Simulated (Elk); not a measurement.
**Eigenvalues along a path: CaS, speed of light × 0.75**

```
CELL_PARAMETERS angstrom
0.00000 2.84300 2.84300
2.84300 0.00000 2.84300
2.84300 2.84300 0.00000
ATOMIC_POSITIONS crystal
Ca 0.00000 0.00000 0.00000
S 0.50000 0.50000 0.50000
```

The cell is entry 1011236 of the Crystallography Open Database, unrelaxed; the entry departs somewhat from later or room-temperature determinations.

Computed with Elk 11.2.3 (with local patches); functional PBEsol, scalar-relativistic. Settings: a Γ-centred 10×10×10 k mesh, Fermi–Dirac smearing of 0.054 eV, R·Kmax = 7.5, lmax = 8, sphere radii Ca 2.64, S 2.42 bohr, no spin polarisation. Methods: all-electron APW+lo with Dirac cores.

This run: speed of light scaled by 0.75.

The speed of light is scaled for the sake of the experiment; factors under 1 make relativity stronger than in nature.

Elk's basis wasn't converged run by run; on seven test crystals its gaps without spin–orbit coupling lay within 0.04 eV of a second all-electron code.

Path points, in fractions of the reciprocal vectors: Γ (0.000, 0.000, 0.000), X (0.500, 0.000, 0.500), U (0.625, 0.250, 0.625), K (0.375, 0.375, 0.750), L (0.500, 0.500, 0.500), W (0.500, 0.250, 0.750). The distance column jumps between branches of the path. Levels in eV from the valence-band top; bands 2 to 14, counted from the lowest band of the run. The gap is 2.26 eV.

```
# k(1/Å) point b2 b3 b4 b5 b6 b7 b8 b9 b10 b11 b12 b13 b14
0.000 Γ -20.06 -20.06 -20.06 -11.43 0.00 0.00 0.00 3.92 4.13 4.13 4.13 4.77 4.77
0.158 - -20.07 -20.06 -20.06 -11.38 -0.38 -0.08 -0.08 4.00 4.18 4.33 4.33 4.80 5.14
0.316 - -20.09 -20.07 -20.07 -11.25 -1.12 -0.26 -0.26 3.65 4.51 4.86 4.86 4.92 6.28
0.474 - -20.12 -20.08 -20.08 -11.08 -1.78 -0.46 -0.46 3.23 4.87 5.09 5.57 5.57 7.71
0.631 - -20.15 -20.09 -20.09 -10.94 -2.19 -0.62 -0.62 2.84 5.28 5.28 6.25 6.25 8.93
0.789 - -20.17 -20.10 -20.10 -10.84 -2.36 -0.74 -0.74 2.52 5.47 5.67 6.68 6.68 7.73
0.947 - -20.18 -20.10 -20.10 -10.80 -2.36 -0.80 -0.80 2.32 5.60 5.87 6.85 6.85 6.99
1.105 X -20.19 -20.11 -20.11 -10.79 -2.33 -0.82 -0.82 2.26 5.65 5.83 6.84 6.88 6.88
1.235 - -20.18 -20.11 -20.11 -10.77 -2.31 -1.02 -0.86 2.46 5.77 6.01 6.82 6.82 6.84
1.365 - -20.18 -20.13 -20.10 -10.73 -2.22 -1.45 -0.94 2.95 6.12 6.41 6.64 6.71 6.85
1.496 U -20.16 -20.15 -20.10 -10.68 -2.09 -1.92 -1.04 3.60 6.35 6.42 6.50 6.65 7.40
2.172 K -20.16 -20.15 -20.10 -10.68 -2.09 -1.92 -1.04 3.60 6.35 6.42 6.50 6.65 7.40
2.319 - -20.17 -20.15 -20.09 -10.65 -2.34 -1.87 -1.13 4.47 5.90 6.17 6.19 7.39 7.97
2.465 - -20.18 -20.13 -20.08 -10.67 -2.55 -1.60 -1.15 5.39 5.42 5.77 5.90 7.59 8.10
2.612 - -20.18 -20.11 -20.07 -10.76 -2.49 -1.27 -1.08 4.96 5.35 5.52 6.25 6.83 8.14
2.758 - -20.16 -20.09 -20.06 -10.91 -2.17 -0.91 -0.91 4.59 4.95 5.20 5.83 6.83 7.34
2.905 - -20.13 -20.08 -20.06 -11.09 -1.63 -0.65 -0.56 4.32 4.61 4.86 5.19 6.36 6.40
3.051 - -20.09 -20.07 -20.06 -11.26 -0.95 -0.36 -0.27 4.18 4.35 4.47 4.78 5.48 5.57
3.198 - -20.07 -20.06 -20.06 -11.38 -0.30 -0.11 -0.07 4.13 4.14 4.19 4.35 4.88 4.98
3.344 Γ -20.06 -20.06 -20.06 -11.43 0.00 0.00 0.00 3.92 4.13 4.13 4.13 4.77 4.77
3.504 - -20.07 -20.06 -20.06 -11.38 -0.34 -0.11 -0.11 4.07 4.24 4.24 4.36 4.95 4.95
3.663 - -20.10 -20.06 -20.06 -11.23 -1.09 -0.37 -0.37 4.09 4.53 4.53 5.23 5.48 5.48
3.823 - -20.15 -20.06 -20.06 -11.03 -1.89 -0.68 -0.68 4.19 4.96 4.96 6.15 6.21 6.21
3.982 - -20.19 -20.07 -20.07 -10.82 -2.57 -0.94 -0.94 4.42 5.49 5.49 6.61 7.02 7.02
4.142 - -20.22 -20.07 -20.07 -10.65 -3.02 -1.11 -1.11 4.79 6.01 6.01 6.38 7.76 7.76
4.301 L -20.23 -20.07 -20.07 -10.59 -3.18 -1.17 -1.17 5.04 6.09 6.25 6.25 8.27 8.27
4.432 - -20.23 -20.08 -20.07 -10.60 -3.12 -1.23 -1.17 5.03 5.98 6.27 6.37 8.02 8.04
4.562 - -20.22 -20.09 -20.08 -10.61 -2.96 -1.36 -1.17 4.99 5.65 6.36 6.65 7.57 7.82
4.692 - -20.20 -20.11 -20.09 -10.63 -2.71 -1.53 -1.19 4.93 5.28 6.50 6.78 7.06 8.00
4.822 - -20.18 -20.13 -20.10 -10.65 -2.39 -1.69 -1.27 4.86 4.99 6.49 6.66 6.72 8.62
4.953 - -20.16 -20.14 -20.11 -10.66 -2.06 -1.79 -1.42 4.81 4.83 6.11 6.54 6.84 9.32
5.083 W -20.15 -20.15 -20.12 -10.67 -1.83 -1.83 -1.59 4.79 4.79 5.96 6.49 6.89 9.32
5.221 - -20.16 -20.13 -20.12 -10.69 -2.05 -1.55 -1.49 3.89 5.67 5.91 6.54 6.89 8.20
5.359 - -20.17 -20.12 -20.11 -10.73 -2.21 -1.23 -1.23 3.08 5.81 6.36 6.60 6.88 7.06
5.497 - -20.18 -20.11 -20.11 -10.77 -2.30 -0.95 -0.95 2.49 5.72 6.10 6.76 6.82 6.88
5.635 X -20.19 -20.11 -20.11 -10.79 -2.33 -0.82 -0.82 2.26 5.65 5.83 6.84 6.88 6.88
```

Timing: the Elk run behind this (2 atoms in its input) took 24 s of wall time on one thread of Arm Neoverse N1. Command: `OMP_NUM_THREADS=1 elk`. The host was shared with other jobs, which can slow a run.
